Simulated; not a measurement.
**Si2Mo: the effect of functional**

Crystal: Si2Mo.

```xyz
3
Lattice="-1.5893 1.5893 3.9041 1.5893 -1.5893 3.9041 1.5893 1.5893 -3.9041" Properties=species:S:1:pos:R:3 pbc="T T T"
Mo    0.0000    0.0000    0.0000
Si    0.0000    0.0000    5.2081
Si    0.0000    0.0000    2.6001
```

The cell isn't the ideal one: volume scaled by 0.98.

Alike in all runs:

* Program: an electronic-structure code
* Task: single point
* Potentials or basis: all-electron LAPW, scalar-relativistic
* Cutoff: 208 eV (chosen from the basis error)
* Basis error allowed: 0.002 eV/atom
* k mesh: 12 × 12 × 12
* Occupations: fermi-dirac, width 0.05 eV
* Spin: no spin polarisation

```csv
functional,pressure (GPa),largest force (eV/Å)
LDA,-1.8,0.34
PBEsol,?,?
r2SCAN,3.2,0.32
```

What does the run with functional PBEsol give?

Pressure 1.8 GPa; largest force 0.30 eV/Å.

Cost: 3 timed runs behind this (inputs of 3 atoms) took 14 to 20 s of wall time each, on 2 threads of Intel Xeon Platinum 8488C (Sapphire Rapids). The hosts were shared with other jobs. The program was a development build.
